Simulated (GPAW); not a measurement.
The system is TaS2.

```
Ta S
1.0
     3.35000    0.00000    0.00000
    -1.67500    2.90119    0.00000
     0.00000    0.00000    5.86000
Ta S
1 2
Direct
  0.00000 0.00000 0.00000
  0.66667 0.33333 0.75000
  0.33333 0.66667 0.25000
```

```yaml
Program: GPAW 26.7.0
Task: relaxation of cell and atoms
Functional: LDA
Potentials_or_basis: the program's PAW data sets (release 1.2.1) made for this functional
Cutoff: 600 eV
Basis: pw
k_mesh: 7 × 7 × 4
Occupations: fermi-dirac, width 0.05 eV
Spin: no spin polarisation
```

At the start: pressure 1.3 GPa; volume 18.98 Å³/atom.

Q: How do energy, volume and symmetry change on relaxing?

A: Over 12 steps the energy falls by 24.5 meV/atom and the volume is 17.76 Å³/atom (-6.5 %); space group P-3m1 (No. 164, to 0.05 Å).

Step by step:
| step | energy change (eV) | largest force (eV/Å) | pressure (GPa) | volume (Å³) |
| --- | --- | --- | --- | --- |
| 1 | 0.0000 | 0.7374 | 1.26 | 56.95 |
| 2 | -0.0161 | 0.5229 | -0.03 | 57.08 |
| 3 | -0.0371 | 0.0562 | -2.59 | 57.10 |
| 4 | -0.0430 | 0.0230 | -2.79 | 56.85 |
| 5 | -0.0594 | 0.1609 | -2.09 | 55.49 |
| 6 | -0.0635 | 0.0597 | -0.94 | 54.94 |
| 7 | -0.0648 | 0.0619 | -0.02 | 54.65 |
| 8 | -0.0653 | 0.0846 | 0.17 | 54.55 |
| 9 | -0.0689 | 0.1723 | 0.98 | 53.86 |
| 10 | -0.0714 | 0.1629 | 1.11 | 53.34 |
| 11 | -0.0730 | 0.0750 | 0.56 | 53.18 |
| 12 | -0.0735 | 0.0115 | 0.07 | 53.28 |

Final structure:
```yaml
crystal:
  lattice:
    - [3.28837, 0.00000, 0.00000]
    - [-1.64419, 2.84782, 0.00000]
    - [0.00000, 0.00000, 5.68917]
  atoms:
    - { symbol: Ta, position: [0.00000, 0.00000, 0.00000] }
    - { symbol: S, position: [0.66667, 0.33333, 0.72968] }
    - { symbol: S, position: [0.33333, 0.66667, 0.27032] }
```

Caveat: the real-space grid changes only in steps as the cell moves.

Timing: the LDA cell relaxation behind this (3 atoms in its input) took 2.2 min of wall time on one thread of Intel Xeon 6975P-C (Granite Rapids). The host was shared, so the time is rough.
